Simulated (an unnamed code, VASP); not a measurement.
**Two plane-wave programs on NiH**

```
Ni H
1.0
     0.00000    1.80114    1.80114
     1.80114    0.00000    1.80114
     1.80114    1.80114    0.00000
Ni H
1 1
Direct
  0.00000 0.00000 0.00000
  0.50000 0.50000 0.50000
```

Change from the starting cell: volume scaled by 0.94.

Alike in both runs: task single point; functional PBE; k mesh 12 × 12 × 12; occupations fermi-dirac, width 0.05 eV; collinear spin, ferromagnetic start.

|  | VASP | unnamed code |
| --- | --- | --- |
| version | VASP 6.6.1 | unnamed code |
| potentials or method | VASP PAW PBE potentials, release 64 (Ni, H) | unnamed-code PAW |
| plane-wave cutoff (eV) | 520 | 420 |
| valence electrons in the cell | 11 | 19 |

```tsv
	VASP	unnamed code	unnamed code less VASP
gap on the k mesh at the Fermi level (eV)	none	none	-
pressure (GPa)	24.3	24.4	+0.07
net moment per atom (μB)	0.00	0.00	0.000
```

A gap of «none» marks a metal or a gap that the smearing closes. The two sets of potentials don't hold the same shells in valence.

Caveats: the starting moments weren't kept (unnamed code).

How long it took:

|  | VASP | unnamed code |
| --- | --- | --- |
| wall time | not given | 2.8 s |
| run on | 1 core | 1 thread |
| processor | Intel Xeon Platinum 8488C (Sapphire Rapids) | Intel Xeon at 2.3 GHz |
| launch command | `mpirun -np 1 vasp_std > vasp.out` | `dft run input.yaml --threads 1 --pin off --max-ram 3584MiB --backend cpu --events-out ev --progress --plain --runs-dir out` |

Each time is that of a single run on a shared host, so it is rough. A time includes anything else that the run computed. The unnamed code was a development build.
